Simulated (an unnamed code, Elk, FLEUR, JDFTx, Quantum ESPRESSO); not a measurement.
# Rh: energy against volume and a worked fit

Symmetry: Fm-3m, No. 225, cubic system. Conventional cell: a = 3.796 Å, b = 3.796 Å, c = 3.796 Å, α = 90.00°, β = 90.00°, γ = 90.00°. Rh (site symmetry m-3m) has 12 Rh at 2.68 Å as nearest neighbours.

The cell was scaled at fixed shape and fractions and run with Elk, all-electron APW+lo, large basis; LDA, k mesh 12 × 12 × 12 on the cell of 1 atom, fermi-dirac occupations of 0.05 eV, no spin polarisation, no spin-orbit coupling. Energies are those that the program minimises, any entropy of the smearing included. For a metal such a mesh isn't converged to the digits shown.

```tsv
V (Å³/atom)	energy over the lowest row (meV/atom)
12.8512	10.05
13.1246	0.00
13.3981	1.76
13.6715	13.87
13.9449	?
14.2183	64.41
14.4918	100.83
```

Fit the third-order Birch-Murnaghan form, give V0, B0 and B′, and predict the energy left open.

With y = (V0/V)^(2/3), E = E0 + (9 V0 B0/16) [(y - 1)³ B′ + (y - 1)² (6 - 4y)]. Least squares through the rows shown give V0 = 13.2173 Å³/atom, E0 = -0.64 meV, B0 = 319.0 GPa (1 eV/Å³ = 160.218 GPa) and B′ = 5.10, with a largest miss of 0.02 meV. At V = 13.9449 the form with these constants gives 35.12 meV; the run gave 35.12 meV an atom. Other set-ups at this level, from all their volumes (Å³/atom, GPa): FLEUR, all-electron, FLAPW: V0 13.211, B0 319.5; JDFTx, PseudoDojo-SR-LDA-0.4.1-standard: V0 13.245, B0 318.9; the unnamed code, all-electron LAPW, scalar-relativistic: V0 13.218, B0 319.1; Quantum ESPRESSO, PseudoDojo 0.4.1 SR LDA standard: V0 13.245, B0 319. Measured volume: 13.75 Å³/atom at 298.15 K (a printed reference work), so the fit lies -3.9 % from it. The runs are for a static lattice.

Wall times: LDA equation of state in the unnamed code, 64 s on one thread of Arm Neoverse N1. The times give a sense of scale. The hosts were shared, and the unnamed code was a development build. Quantum ESPRESSO was version 7.5.
